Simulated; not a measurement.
The system is TaW.

```xyz
2
Lattice="1.6141 -2.3070 0.0000 1.6141 2.3070 0.0000 0.0000 0.0000 4.5214" Properties=species:S:1:pos:R:3 pbc="T T T"
W     1.6141    0.0000    2.2607
Ta    0.0000    0.0000    0.0000
```

The cell comes from a database or a generator and needn't be the stable form of this composition.

Base run:

```yaml
Program: an electronic-structure code
Functional: PBEsol
Potentials_or_basis: all-electron LAPW, scalar-relativistic
Cutoff: 279 eV (chosen from the basis error)
Basis_error_allowed: 0.001 eV/atom
k_mesh: 10 × 10 × 6
Occupations: fermi-dirac, width 0.05 eV
Spin: no spin polarisation
```

Its results: pressure -5.0 GPa.

**Question.** The run is repeated on the same cell with these changes: potentials or basis from all-electron LAPW, scalar-relativistic to all-electron LAPW, non-relativistic. What comes out?

**Answer.** Pressure 7.2 GPa.

Caveats: relativity is left out, which matters for the heavier elements (some runs).

Cost: of two timed runs behind this (PBEsol band structure; inputs of 2 atoms), the shorter needed 2.8 min of wall time and the longer 3.1 min, on one thread of Intel Xeon at 2.5 GHz (Skylake/Cascade Lake). The hosts were shared, and the program was a development build.
